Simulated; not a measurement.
Th:

```
CELL_PARAMETERS angstrom
-2.05500 2.05500 2.05500
2.05500 -2.05500 2.05500
2.05500 2.05500 -2.05500
ATOMIC_POSITIONS crystal
Th 0.00000 0.00000 0.00000
```

This isn't the form of Th at room conditions, which is fcc.

| Item | Value |
| --- | --- |
| Program | unnamed code |
| Task | single point |
| Functional | PBE |
| Potentials or basis | built-in PAW |
| Cutoff | 420 eV (not typed: the program's choice for these potentials) |
| k mesh | 9 × 9 × 9 |
| Occupations | fermi-dirac, width 0.05 eV |
| Spin | no spin polarisation |

On this cell: pressure -3.5 GPa; band gap on the k mesh none (metal or under the smearing width).

The same run follows on a disturbed copy (cell strained at random at fixed volume):

```xyz
1
Lattice="-2.1273 1.9922 2.0969 2.0658 -1.9866 2.0297 2.1449 2.0042 -2.0913" Properties=species:S:1:pos:R:3 pbc="T T T"
Th    0.0102    0.0383   -0.0039
```

**Question.** What does the disturbed cell give?

**Answer.** The energy (extrapolated to zero smearing) moves by -4.9 meV/atom; pressure -3.4 GPa; band gap on the k mesh none (metal or under the smearing width).

Stress tensor (GPa, compression positive):
```
-2.55 -0.17  0.64
-0.17 -4.65 -0.05
 0.64 -0.05 -3.07
```

The energy falls, though the first cell shows no forces: that form is unstable against this distortion, unless noise or another electronic state is at work.

Caveats: spin-orbit coupling is left out, which moves the levels of the heavy elements.

Run times: of two timed runs behind this (PBE single point), the shorter took 0.47 s of wall time and the longer 3.2 s, on 2 threads of Arm Neoverse V2. Launch command: `dft run input.yaml --threads 2 --pin off --max-ram 5120MiB --backend cpu --events-out ev --progress --plain --runs-dir out`. The hosts were shared, so the times are rough. The program was a development build.
